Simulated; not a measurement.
# CdCl$_{2}$: relaxation

Input:

```yaml
crystal:
  lattice:
    - [3.878391, 0.0, 0.0]
    - [-1.939196, 3.358787, 0.0]
    - [-1.939196, 1.119596, 5.862919]
  atoms:
    - { symbol: Cd, position: [0.0, 0.0, 0.0] }
    - { symbol: Cl, position: [0.25, 0.75, 0.75] }
    - { symbol: Cl, position: [0.75, 0.25, 0.25] }
  symmetry: { tolerance: 0.0003 }
kpoints:
  mp_grid: { grid: [8, 8, 8], shift: [0, 0, 0] }
magnetization:
  spin_polarized: false
scf:
  occupations: { method: fermi_dirac, width: 0.0453 }
  lower_state_search: "off"
hamiltonian:
  pseudopotentials: { kind: paw }
  xc: r2scan
basis:
  ecutwfc: 500
  fft_grid_basis: typed
relax:
  max_steps: 60
  cell: { p_target: 5.0 }
  f_tol: 0.03
output:
  forces: true
  stress: true
  eigenvalues: true
  bader: true
  populations: true
  elf: true
  write_potential: true
  volumetric_format: npy
  dos:
    e_range: [-12, 8]
    de: 0.05
    projected: { site_lists: { Cd: [Cd], Cl: [Cl] } }
checkpoint:
  read: saved_state
```

Launch command:

```bash
dft run input.yaml --threads 2 --pin off --max-ram 3584MiB --backend cpu --events-out ev --progress --plain --runs-dir out
```

Origin of the cell: a database entry, scaled a little.

The saved state is a converged single point of the same cell.

Steps («new basis» is an SCF on plane waves selected anew at the same cell):

| step | ΔH (meV/atom) | max force component (eV/Å) | P (GPa) | volume (Å³) | SCF iterations | step was |
| --- | --- | --- | --- | --- | --- | --- |
| 1 | 0.0 | 0.333 | -1.25 | 76.37 | 5 | accepted |
| 2 | -60.9 | 0.309 | 6.21 | 66.56 | 6 | accepted |
| 3 | -56.5 | 0.445 | 5.19 | 64.55 | 6 | rejected |
| 4 | -65.4 | 0.032 | 4.63 | 66.79 | 9 | accepted |
| 5 | -65.8 | 0.011 | 4.78 | 66.63 | 5 | accepted |
| 6 | -65.9 | 0.000 | 4.99 | 66.39 | 4 | accepted |
| 7 | -65.3 | 0.000 | 4.97 | 66.39 | 7 | new basis |

Before:

Space group R-3m (No. 166); the run's cell has a = 3.878 Å, b = 3.878 Å, c = 6.276 Å, α = 72.00°, β = 108.00°, γ = 120.00°. Shortest distances: Cd–Cl 2.68 Å.

After:

Space group R-3m (No. 166); the run's cell has a = 3.746 Å, b = 3.746 Å, c = 5.874 Å, α = 71.40°, β = 108.60°, γ = 120.00°. Shortest distances: Cd–Cl 2.60 Å, Cl–Cl 3.37 Å.

```xyz
3
Lattice="3.7465 0.0000 0.0000 -1.8732 3.2445 0.0000 -1.8732 1.0815 5.4614" Properties=species:S:1:pos:R:3 pbc="T T T"
Cd    0.0000    0.0000    0.0000
Cl   -1.8732    3.2445    4.0217
Cl    1.8732    1.0815    1.4397
```

```
Enthalpy lowered by     : 65.3 meV/atom
Volume change           : -13.08 %
Final pressure          : 4.97 GPa
Relaxation steps listed : 7
```

Caveats: the relaxation held the start's symmetry, so the end may be a saddle point.

It ran for 68 s of wall time on 2 CPU thread(s) of a shared host, from a saved density.
